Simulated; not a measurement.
Calculated 119Sn Mössbauer parameters for ZnSnN2

Cell: a computed structure from the Materials Project (it need not be an observed phase), taken as it stands.

Space group Pna2_1 (No. 33); a = 5.8543, b = 6.7375, c = 5.4806 Å.

| site | Wyckoff | site symmetry | x | y | z |
| --- | --- | --- | --- | --- | --- |
| Zn | 4a | 1 | 0.5831 | 0.8749 | 0.9988 |
| Sn | 4a | 1 | 0.5884 | 0.3751 | 0.9993 |
| N9 | 4a | 1 | 0.5824 | 0.3744 | 0.3784 |
| N13 | 4a | 1 | 0.5797 | 0.8758 | 0.3736 |

One atom of each set is listed.

The numbers come from a DFT calculation (r2SCAN, plane waves and PAW, scalar-relativistic, 500 eV cutoff, Γ-centred 5×4×5 k-points, Fermi–Dirac smearing 0.02 eV).

Isomer shifts (against SnO₂) follow from the electron density at the nucleus, δ = α(ρ − ρ₀), with α = 0.093 mm s⁻¹ a₀³ and ρ₀ = 183072.84 a₀⁻³ from a line fitted to 8 measured compounds at this level of theory (rms miss 0.14 mm/s). ΔE_Q = ½eQV_zz(1 + η²/3)^½ with Q = -0.132 b for the 23.9 keV state.

Q: Give the isomer shift and quadrupole splitting of each Sn site.

A: 

| site | atoms | first shell | ρ − ρ₀ (a₀⁻³) | δ (mm/s) | ΔE_Q (mm/s) | η |
| --- | --- | --- | --- | --- | --- | --- |
| Sn | 4 | 4 N at 2.06–2.08 Å | 10.2 | 0.95 | 0.20 | 0.11 |

The shift of Sn is between ionic Sn(IV) and covalent tin.

Without spin–orbit coupling (the program notes it for Sn) the gradients can shift by some per cent, and by up to a factor of two, as the program warns. With these PAW files V_zz is typically within 2 to 3 % of all-electron values, but misses above 10 % occur on Sn.

Hardware: 1 thread of Intel Xeon Processor @ 2.50GHz (Skylake/Cascade Lake) (x86_64; 62 cores open to the job, memory cap 3.0 GiB, no GPU), a shared host with a load of 0.9 a core. Wall time 4.1 min, CPU time 4 min, peak memory 1 GiB.
